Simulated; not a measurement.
# Convergence notes, G0W0 on BeTe (P6_3mc)

BeTe (P6_3mc) from a database of computed structures, relaxed with r2SCAN; one-shot G0W0 without spin-orbit coupling. The values are computed, spin-unpolarised, and not measurements.

Space group P6_3mc (No. 186). a = 3.987 Å, b = 3.987 Å, c = 6.581 Å, α = 90.00°, β = 90.00°, γ = 120.00°

| atom | site | symmetry | x | y | z |
| --- | --- | --- | --- | --- | --- |
| Be | 2b | 3m. | 0.6667 | 0.3333 | 0.5007 |
| Te | 2b | 3m. | 0.6667 | 0.3333 | 0.8743 |

Gaps are read over the mesh points alone. G0W0 values are finite-basis, finite-mesh values.
```csv
start,potentials,frequency model,mesh,empty bands,screening cutoff (eV),Kohn-Sham gap (eV),G0W0 gap (eV),rough cost
r2SCAN,PAW,contour deformation,6×6×2,147,80,2.57,3.14,2.1 core-minutes
r2SCAN,PAW,contour deformation,6×6×2,340,140,2.57,3.28,10 core-minutes
r2SCAN,PAW,contour deformation,6×6×2,625,210,2.57,3.34,50 core-minutes
HSE06,PAW,contour deformation,6×6×2,340,140,2.92,3.38,14 core-minutes
LDA,PAW,contour deformation,6×6×2,340,140,2.19,3.04,10 core-minutes
PBE,PAW,contour deformation,6×6×2,340,140,2.24,3.10,11 core-minutes
r2SCAN,PAW,Godby-Needs pole,6×6×2,340,140,2.57,3.23,12 core-minutes
```

G0W0 moves the gap on the mesh from 2.57 eV (r2SCAN) to 3.34 eV (Γ to M). Renormalisation factors Z lie between 0.76 and 0.81.

Raising bands and cutoff together moves the gap by +0.14 eV (80 to 140 eV), then +0.06 eV (140 to 210 eV); the last step is still large, so the basis limit isn't reached. Starting from HSE06 (2.92 eV against r2SCAN's 2.57 eV) gives 3.38 eV, +0.10 eV from G0W0@r2SCAN at the same screening cutoff. Starting from LDA (2.19 eV against r2SCAN's 2.57 eV) gives 3.04 eV, -0.24 eV from G0W0@r2SCAN at the same screening cutoff. Starting from PBE (2.24 eV against r2SCAN's 2.57 eV) gives 3.10 eV, -0.18 eV from G0W0@r2SCAN at the same screening cutoff. The Godby-Needs plasmon pole differs from contour deformation by -0.05 eV. r2SCAN runs take a wave cutoff of 500 eV.

Hardware used for the timed runs behind this: 2 threads of Arm Neoverse V2. The hosts were shared with other jobs. The program was a development build.
